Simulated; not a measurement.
Stress against strain in CdSe

```
CELL_PARAMETERS angstrom
0.00000 3.07027 3.07027
3.07027 0.00000 3.07027
3.07027 3.07027 0.00000
ATOMIC_POSITIONS crystal
Cd 0.00000 0.00000 0.00000
Se 0.25000 0.25000 0.25000
```

Atom numbers follow the list: Cd1, Se2.

Structure from Materials Project entry mp-2691 (possibly hypothetical), not relaxed further.

Method: DFT, PBE, all-electron LAPW, scalar-relativistic.

Sampling and basis: a Γ-centred 8×8×8 k mesh, Fermi–Dirac smearing of 0.03 eV, basis error target 1 meV/atom, no spin polarisation.

The strain is applied along the Cartesian axes of the cell as listed (the other components stay zero). Fractional coordinates are held (clamped ions).

σ is the change of stress from the unstrained cell, whose pressure is 1.30 GPa (positive in compression); in σ tension is positive, so slopes are stress–strain coefficients at that pressure.

Only quantities that a quadratic follows smoothly over the whole series are listed; rougher ones are left out.

```
    εzz  σzz (GPa)  σxx (GPa)
-0.0300      -1.91      -1.50
-0.0200      -1.26      -0.97
-0.0100      -0.62      -0.47
 0.0000       0.00       0.00
 0.0200       1.21       0.85
 0.0300       1.79       1.24
```

Fit the series and read off the stiffness at zero strain.

Least-squares fits y = p0 + p1 x + p2 x² to the rows give σzz (GPa): p1 = 61.7, p2 = -69; σxx (GPa): p1 = 45.6, p2 = -140. So C11 = 62 GPa and C12 = 46 GPa, which gives B = (C11 + 2 C12)/3 = 51 GPa.

One run, at εzz = 0.0100, is withheld. Predict its row.

The fits give 0.61, 0.44; the run gave 0.61, 0.44.

Cost: 7 timed runs behind this (inputs of 2 atoms) took 22 to 41 s of wall time each (median 22 s), on one thread of Arm Neoverse V1 or Intel Xeon Platinum 8488C (Sapphire Rapids). Launch command: `dft run input.yaml --threads 1 --pin off --max-ram 3072MiB --backend cpu --events-out ev --progress --plain --runs-dir out`. The hosts were shared, and the program was a development build.
